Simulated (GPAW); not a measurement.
Crystal: HfO2.

```
CELL_PARAMETERS angstrom
0.00000 2.55750 2.55750
2.55750 0.00000 2.55750
2.55750 2.55750 0.00000
ATOMIC_POSITIONS crystal
Hf 0.00000 0.00000 0.00000
O 0.75000 0.75000 0.75000
O 0.25000 0.25000 0.25000
```

Measurements of this composition are mostly on another form, of space group No. 14.

```yaml
Program: GPAW 26.7.0
Task: relaxation of cell and atoms
Functional: BLYP
Dispersion: D4
Potentials_or_basis: PAW data sets generated in the run's folder for this functional
Cutoff: 800 eV
Basis: pw
k_mesh: 9 × 9 × 9
Occupations: fermi-dirac, width 0.05 eV
Spin: no spin polarisation
```

At the start: pressure -4.1 GPa; volume 11.15 Å³/atom.

Problem. Where does the relaxation end?

Solution. Over 3 steps the energy falls by 2.2 meV/atom and the volume is 10.96 Å³/atom (-1.7 %); space group Fm-3m (No. 225, to 0.05 Å).

Step by step:
| step | energy change (eV) | largest force (eV/Å) | pressure (GPa) | volume (Å³) |
| --- | --- | --- | --- | --- |
| 1 | 0.0000 | 0.0000 | -4.06 | 33.46 |
| 2 | -0.0028 | 0.0000 | -3.11 | 33.32 |
| 3 | -0.0066 | 0.0000 | 0.07 | 32.89 |

Final structure:
```
Hf O
1.0
     0.00000    2.54298    2.54298
     2.54298    0.00000    2.54298
     2.54298    2.54298    0.00000
Hf O
1 2
Direct
  0.00000 0.00000 0.00000
  0.75000 0.75000 0.75000
  0.25000 0.25000 0.25000
```

Caveat: the real-space grid changes only in steps as the cell moves.

The BLYP+D4 cell relaxation behind this (3 atoms in its input) needed 2.5 min (wall time) on one thread of Arm Neoverse V1. The host was shared, so the time is rough.
